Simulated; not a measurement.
Spin-resolved density of states of GdTe (Fm-3m)

Geometry: a structure from the Materials Project; nothing is relaxed.

Settings: PBE, 11×11×11 k mesh, Fermi–Dirac smearing of 0.03 eV. LAPW is all-electron LAPW. Site moments are integrated in spheres about the atoms. DFT+U (Dudarev's form): U = 3.0 eV on Gd f.

The run was typed so:

```yaml
crystal:
  lattice:
    - [0.0, 3.1129287316, 3.1129287316]
    - [3.1129287316, 0.0, 3.1129287316]
    - [3.1129287316, 3.1129287316, 0.0]
  atoms:
    - { symbol: Gd, position: [0.0, 0.0, 0.0], spin: 7.0 }
    - { symbol: Te, position: [0.5, 0.5, 0.5] }
magnetization:
  spin_polarized: true
kpoints:
  mp_grid: { grid: [11, 11, 11] }
scf:
  occupations: { method: fermi_dirac, width: 0.03 }
hamiltonian:
  xc: pbe
  pseudopotentials: { kind: all_electron, lapw: { basis_error: 0.001 } }
  hubbard: { sites: [{ species: Gd, l: f, u_eff: 3 }] }
output:
  forces: true
  stress: true
  eigenvalues: true
  hubbard: { sites: [{ species: Gd, l: f }] }
  populations: true
  dos: { projected: true, de: 0.1, e_range: [-10, 8] }
```

Command: `dft run input.yaml --threads 1 --pin off --max-ram 3072MiB --backend cpu --events-out ev --progress --plain --runs-dir out`

Density of states, smoothed by a Gaussian of 0.15 eV:

| E − E_F (eV) | majority (states/eV/cell) | minority (states/eV/cell) |
| --- | --- | --- |
| -7.00 | 0.07 | 0.00 |
| -6.60 | 0.00 | 0.00 |
| -6.20 | 0.04 | 0.00 |
| -5.80 | 0.34 | 0.18 |
| -5.40 | 0.83 | 0.63 |
| -5.00 | 0.87 | 0.95 |
| -4.60 | 0.45 | 0.58 |
| -4.20 | 1.73 | 1.12 |
| -3.80 | 1.73 | 2.30 |
| -3.40 | 0.94 | 1.21 |
| -3.00 | 0.38 | 0.45 |
| -2.60 | 0.12 | 0.11 |
| -2.20 | 0.02 | 0.00 |
| -1.80 | 0.04 | 0.00 |
| -1.40 | 0.15 | 0.04 |
| -1.00 | 0.26 | 0.16 |
| -0.60 | 0.41 | 0.29 |
| -0.20 | 0.58 | 0.55 |
| 0.20 | 0.79 | 1.45 |
| 0.60 | 0.92 | 13.13 |
| 1.00 | 1.31 | 3.82 |
| 1.40 | 2.07 | 1.28 |
| 1.80 | 1.82 | 1.30 |
| 2.20 | 1.50 | 1.92 |
| 2.60 | 1.29 | 1.96 |
| 3.00 | 0.96 | 1.07 |
| 3.40 | 0.78 | 1.96 |

Question: What spin moment does the cell carry?

Answer: 7.19 μB. Site moments (μB): Gd1 7.12, Te2 -0.04.

Löwdin populations of d and f shells (filled inner shells left out):

| shell | up | down |
| --- | --- | --- |
| Gd1 5d | 1.33 | 1.02 |
| Gd1 4f | 7.00 | 0.08 |

Further occupied bands lie below the window, the nearest with its top at -7.5 eV.

Spin–orbit coupling is left out although heavy atoms are present. With open f shells a run can end in a state that isn't the lowest. None of this fixes the real material's magnetic order: only patterns that fit the cell were computed, at zero temperature, with a functional that can overstate moments.

Timing: the run behind this (2 atoms in its input) needed 66 s (wall time) on one thread of Arm Neoverse V1, with a peak memory of 0.62 GiB. The host was shared, and the program was a development build.
